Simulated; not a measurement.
## ZrCl: the effect of strain

Crystal: ZrCl.

```
CELL_PARAMETERS angstrom
1.70500 0.98438 8.79780
-1.70500 0.98438 8.79780
0.00000 -1.96876 8.79780
ATOMIC_POSITIONS crystal
Zr 0.87240 0.87240 0.87240
Zr 0.12760 0.12760 0.12760
Cl 0.62920 0.62920 0.62920
Cl 0.37080 0.37080 0.37080
```

The cell isn't the ideal one: strained by -1 %.

Alike in all runs:

| Quantity | Value |
| --- | --- |
| Program | unnamed code |
| Task | single point |
| Functional | PBE |
| Potentials or basis | built-in PAW |
| Cutoff | 420 eV (not typed: the program's choice for these potentials) |
| k mesh | 7 × 7 × 7 |
| Occupations | fermi-dirac, width 0.05 eV |
| Spin | no spin polarisation |

```csv
strain,pressure (GPa),largest force (eV/Å)
-0.01,1.2,5.75
0.02,?,?
0.01,-0.6,5.22
```

Question: What does the run with strain 0.02 give?

Answer: Pressure -1.4 GPa; largest force 4.96 eV/Å.

Caveats: forces of over 1 eV/Å show positions far from the minimum, so gaps and moduli don't describe the material at rest.

Time and hardware: 3 timed runs behind this (PBE single point; inputs of 4 atoms) needed 2.2 to 3.5 s of wall time each, on 2 threads of Arm Neoverse V2. The hosts were shared with other jobs. The program was a development build.
